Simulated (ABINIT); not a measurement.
Wanted: the native input for an ABINIT 10.8.3 (patched build) run.

```
Task                : band structure
Functional          : PBE
Potentials or basis : PseudoDojo NC SR PBE v0.4.1 standard
Cutoff              : 1007 eV
k mesh              : 8 × 8 × 8
Occupations         : fermi-dirac, width 0.05 eV
Spin                : no spin polarisation
```

The system is Li2S.

```xyz
3
Lattice="0.0000 2.8445 2.8445 2.8445 0.0000 2.8445 2.8445 2.8445 0.0000" Properties=species:S:1:pos:R:3 pbc="T T T"
S     0.0000    0.0000    0.0000
Li    4.2668    4.2668    4.2668
Li    1.4223    1.4223    1.4223
```

One way to write it, as run:

run.abi

```
# Datasets: ground state, then fixed potential
ndtset 2

# Pseudopotentials
pp_dirpath "./"
pseudos "S.upf, Li.upf"

# Structure
acell 3*1.0
rprim
     0.0000000000     5.3753259615     5.3753259615
     5.3753259615     0.0000000000     5.3753259615
     5.3753259615     5.3753259615     0.0000000000
ntypat 2
znucl 16 3
natom 3
typat 1 2 2
xred
     0.0000000000     0.0000000000     0.0000000000
     0.7500000000     0.7500000000     0.7500000000
     0.2500000000     0.2500000000     0.2500000000

# Plane-wave basis
ecut 37.0

# Exchange and correlation
ixc 11

# Bands and occupations
occopt 3
tsmear 0.00183747

# SCF cycle
nstep 100

# Output
iomode 3
prtwf 0
prteig 0
prtebands 0
enunit 1
prtden1 1

# Dataset 1
kptopt1 1
ngkpt1 8 8 8
nshiftk1 1
shiftk1 0.0 0.0 0.0
nband1 10
tolvrs1 1.0e-10

# Dataset 2: bands along G-X-W-K-G-L-U-W-L-K
iscf2 -2
getden2 1
nband2 14
nbdbuf2 2
tolwfr2 1.0e-12
kptopt2 -9
ndivsm2 5
prteig2 1
prtvol2 -3
kptbounds2
     0.0000000000     0.0000000000     0.0000000000
     0.5000000000     0.0000000000     0.5000000000
     0.5000000000     0.2500000000     0.7500000000
     0.3750000000     0.3750000000     0.7500000000
     0.0000000000     0.0000000000     0.0000000000
     0.5000000000     0.5000000000     0.5000000000
     0.6250000000     0.2500000000     0.6250000000
     0.5000000000     0.2500000000     0.7500000000
     0.5000000000     0.5000000000     0.5000000000
     0.3750000000     0.3750000000     0.7500000000
```

Potentials or basis: PseudoDojo NC SR PBE v0.4.1 standard.

Command:

```sh
$ abinit run.abi > log 2>&1
```

It gave:

```
Pressure                                              : 0.4 GPa
Band gap on the k mesh                                : 3.39 eV, indirect (least direct gap 4.29 eV)
Band gap along the path                               : 3.39 eV, indirect (least direct gap 4.29 eV)
Valence electrons inside the program's atomic spheres : S 3.97; Li 2.27
```

It took 100 s on 1 thread of Arm Neoverse V1, on a shared host, peak memory 0.14 GiB.
